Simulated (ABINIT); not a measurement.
Runs of ABINIT 10.8.3 (patched build) on PbO (Litharge). It takes space group P4/nmm (No. 129, tetragonal). The conventional cell has a = 3.990 Å, b = 3.990 Å, c = 5.010 Å, α = 90.00°, β = 90.00°, γ = 90.00°. Pb (site symmetry 4mm) has 4 O at 2.33 Å as nearest neighbours. Around O (site symmetry -4m2) lie 4 Pb at 2.33 Å. 

```tsv
task	level	potentials or basis	k mesh	cutoff (eV)	smearing	bands in the sums	broadening (eV)	scissor shift (eV)	tensor components	stop of the response cycle (tolvrs)	gap on the mesh (eV)	pressure (GPa)	largest force (eV/Å)
optical spectrum	PBE	PseudoDojo NC SR PBE v0.4.1 standard	8 × 8 × 8, shifted	1143	fixed	26	0.2	1	[11, 33]	-	-	3.5	0.07
phonons	LDA	JTH PAW LDA v2.0	6 × 6 × 4, shifted	517	fixed	-	-	-	-	1e-08	-	-	0.58
single point	PBE	PseudoDojo NC SR PBE v0.4.1 standard	5 × 5 × 4	1143	fermi-dirac 0.05 eV	-	-	-	-	-	1.61	3.5	0.07
single point	LDA	JTH PAW LDA v2.0 sp	5 × 5 × 4	517	fermi-dirac 0.05 eV	-	-	-	-	-	1.56	-1.6	(a)
single point	LDA	JTH PAW LDA v2.0	5 × 5 × 4	517	fermi-dirac 0.05 eV	-	-	-	-	-	1.61	-	0.58
```

Alike in all rows: no spin polarisation; cell as given.

Estimate the missing entries.

(a) 0.26.

Caveats: spin-orbit coupling is left out, which as a rule narrows the gap of such compounds by several tenths of an eV (some runs); an odd mesh through Γ misses points on the zone boundary, where band edges often lie (some runs); spectra need much finer meshes, so this one isn't converged (some runs); the scissor shift was typed, not computed (some runs); independent-particle spectra lack excitons (some runs); this set keeps more shells in the core, which shifts pressures and gaps (some runs).

A k mesh can miss the band edges, and the runs leave out spin-orbit coupling on Pb.

The runs don't all hold the same shells in valence.

Cost: 5 timed runs behind this needed 9.7 s to 3.6 min of wall time each (median 35 s), on 4 MPI ranks of various Arm Neoverse and Intel Xeon processors. Of these: LDA single point (2 runs, 4 atoms), 9.7 to 13 s each; PBE single point (4 atoms), 35 s; LDA phonon run, 3.6 min. Each time covers all that its run computed. The hosts were shared with other jobs.
